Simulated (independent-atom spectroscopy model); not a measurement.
Sr₃InRhO₆: ion backscattering

Material: Sr₃InRhO₆, density 6.036 g/cm³ (from a DFT-relaxed cell). Calculated for a thin film: kinematic factor at the mean atomic weight, Rutherford cross section in the laboratory frame with L'Ecuyer screening, area = atoms × cross section. Energy loss, isotope splitting and nuclear resonances are left out, resolution is ideal, and atoms about as light as the ion give no peak.

Input settings:

```yaml
task: "rbs"
elements: ["Sr", "In", "Rh", "O"]
counts: [3, 1, 1, 6]
density: 6.036   # g/cm^3
ion: "Li"
ion_energy: 3.0   # MeV
scattering_angle: 120   # deg
```

Conditions: 3 MeV ⁷Li ions, scattering angle 120°.

```
energy (keV)  assignment  relative intensity  kinematic factor  cross section (b/sr)
         722           O                 7.0            0.2407                 0.115
        2358          Sr               100.0            0.7860                  3.28
        2444          Rh                46.8            0.8147                  4.60
        2497          In                55.4            0.8323                  5.46
```
